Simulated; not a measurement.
TaCuN2:

```
Ta Cu N
1.0
     1.56800    0.90529    5.81267
    -1.56800    0.90529    5.81267
     0.00000   -1.81057    5.81267
Ta Cu N
1 1 2
Direct
  0.50000 0.50000 0.50000
  0.00000 0.00000 0.00000
  0.88100 0.88100 0.88100
  0.11900 0.11900 0.11900
```

Base run:

```yaml
Program: an electronic-structure code
Functional: PBEsol
Potentials_or_basis: all-electron LAPW, scalar-relativistic
Cutoff: 414 eV
Density_cutoff: 1658 eV
Basis_error_allowed: 0.002 eV/atom
k_mesh: 10 × 10 × 10
Occupations: fermi-dirac, width 0.05 eV
Spin: no spin polarisation
Hubbard_terms: Cu d U = 2 eV, Ta d U = 2 eV
```

Its results: band gap on the k mesh 1.08 eV, indirect (least direct gap 1.80 eV); pressure 19.2 GPa; largest force 6.303 eV/Å.

Q: After a change of settings the same cell gave: band gap on the k mesh 1.43 eV, indirect (least direct gap 1.87 eV); pressure 26.2 GPa; largest force 6.095 eV/Å. Which change was it?
A. basis error allowed from 0.002 eV/atom to 0.001 eV/atom; hubbard terms from Cu d U = 2 eV, Ta d U = 2 eV to none
B. k mesh from 10 × 10 × 10 to 8 × 8 × 8; hubbard terms from Cu d U = 2 eV, Ta d U = 2 eV to none
C. hubbard terms from Cu d U = 2 eV, Ta d U = 2 eV to Cu d U = 6 eV, Ta d U = 6 eV
D. hubbard terms from Cu d U = 2 eV, Ta d U = 2 eV to Cu d U = 8 eV, Ta d U = 8 eV

A: D.

Caveats: U is the effective U less J, on atomic orbitals that reach past the spheres; spin-orbit coupling is left out, which moves the levels of the heavy elements; forces of over 1 eV/Å show positions far from the minimum, so gaps and moduli don't describe the material at rest.

Not every run made on this cell is shown here.

Cost: 11 timed runs behind this (inputs of 4 atoms) took 46 s to 2.2 min of wall time each (median 1.8 min), on 2 threads of various Arm Neoverse and Intel Xeon processors. Among them: PBEsol single point, 70 s; PBEsol band structure (4 runs), 46 s to 2.2 min each. Launch command: `dft run input.yaml --threads 2 --pin off --max-ram 8192MiB --backend cpu --events-out ev --progress --plain --runs-dir out`. Each time covers all that its run computed. The hosts were shared with other jobs. The program was a development build.
